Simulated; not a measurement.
## Bi₁₂PbO₂₀: what each run costs

Cell: 33 atoms, space group I23, a = 8.913 Å, b = 8.913 Å, c = 8.913 Å, α = 109.47°, β = 109.47°, γ = 109.47°.

All runs are DFT with the program on 1 thread of Arm Neoverse V1 (aarch64; 8 cores open to the job, memory cap 3.0 GiB, no GPU), a shared host.

**Question.** Rank the runs by wall time, shortest first.
A. single point at relaxed positions, r2SCAN, 500 eV, 3×3×3 k-points, smearing 0.02 eV
B. single point at relaxed positions, PBE with spin–orbit coupling, 420 eV, 3×3×3 k-points, smearing 0.02 eV
C. relaxation of the ions, PBE, 420 eV, 3×3×3 k-points, smearing 0.02 eV
D. single point at relaxed positions, PBE, gradients read without the response of the cores, 420 eV, 3×3×3 k-points, smearing 0.02 eV

**Answer.** D (96 s, 1.1 GiB), A (3 min, 2.3 GiB), C (8 min, 1.2 GiB), B (32 min, 2.9 GiB).
